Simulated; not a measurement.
**In2Ag (I4/mcm): electronic heat capacity and spin susceptibility from the density of states**

The calculation used DFT PBE, scalar-relativistic, plane waves, PAW.

Plane waves to 420 eV, a k mesh through Γ of 8×8×8 on the computed 6-atom cell and Gaussian smearing (0.10 eV); no spin polarisation.

Relaxed cell: I4/mcm, a = 6.947 Å, b = 6.947 Å, c = 5.818 Å, α = 90.00°, β = 90.00°, γ = 90.00°, 6 atoms in the primitive cell. Whether it is the stable form of this composition wasn't checked.

The density of states at the Fermi level is 2.375 states/eV in the cell of 6 atoms (2 formula units; both spins, tetrahedra on a 12×12×12 mesh).

What Sommerfeld coefficient and Pauli susceptibility does this give?

Per formula unit N(E_F) = 1.188 states/eV. γ = (π²/3) k_B² N(E_F) N_A = 2.357 mJ/(mol K²) per state/eV, so γ = 2.8 mJ/(mol K²), a mole of formula units. χ_P = μ_B² N(E_F) N_A = 3.23×10⁻⁵ emu/mol per state/eV gives 3.8×10⁻⁵ emu/mol. This is the bare band result: a measured γ of the same phase is as a rule larger by a factor 1 + λ from phonons and spin fluctuations, the spin part of χ is larger by the Stoner factor, and a measured χ also holds orbital and core terms. N(E_F) at one energy is sensitive to the mesh where the density of states has sharp peaks.

Cost: the PBE single point behind this (6 atoms in its input) took 1.8 min (wall time) on one thread (processor not recorded). The program was a development build.
